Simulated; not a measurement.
Relaxed bulk HfOs:

Space group Pm-3m (No. 221). a = 3.261 Å, b = 3.261 Å, c = 3.261 Å, α = 90.00°, β = 90.00°, γ = 90.00°
```tsv
atom	site	symmetry	x	y	z
Hf	1a	m-3m	0.0000	0.0000	0.0000
Os	1b	m-3m	0.5000	0.5000	0.5000
```

Miller indices refer to the conventional cell of Pm-3m (No. 221), a = 3.261 Å, b = 3.261 Å, c = 3.261 Å, α = 90.00°, β = 90.00°, γ = 90.00°.

Consider the (100) slab of 8 planes, 11.4 Å thick with 15 Å of vacuum as cut; outer planes Hf (top) and Os (bottom), all atoms relaxed.

These are results of DFT PBE, scalar-relativistic, plane waves, PAW, not measurements. Cutoff 420 eV; k points 11×11×1 on the computed 8-atom cell (Γ-centred); Gaussian smearing, width 0.10 eV; no spin polarisation. The cell repeats along c with a dipole correction in the vacuum.

The work function read from the bulk's Fermi level differs by 0.17 eV, so the slab's middle doesn't match the bulk reference (too thin, or relaxed to another structure or magnetic state).

(1) Predict the surface energy (mean of both faces).

(2) Predict the work function.

(3) Predict the dipole of the slab along +c, per cell.

(4) The top two planes lie 1.630 Å apart in the bulk. How does relaxation change this?

Spin-orbit coupling is left out, which matters for the bands of heavy elements. In some of the runs charge leaks into the vacuum, so their work functions can be off.

## Answers

(1) 3.24 J/m².

(2) 4.21 eV (top), 4.36 eV (bottom).

(3) 0.01 e·Å.

(4) The spacing becomes 1.488 Å (-8.7 %).

Wall times, where recorded: PBE single point (2 runs, 2 to 8 atoms), 2.5 to 38 s each; PBE cell relaxation (2 atoms), 91 s; PBE relaxation (8 atoms), 4.2 min. They ran on one thread of Intel Xeon Platinum 8488C (Sapphire Rapids) or Intel Xeon at 2.5 GHz (Skylake/Cascade Lake), where recorded. This isn't a like-for-like benchmark. Some hosts were shared, so the times are rough. The program was a development build.
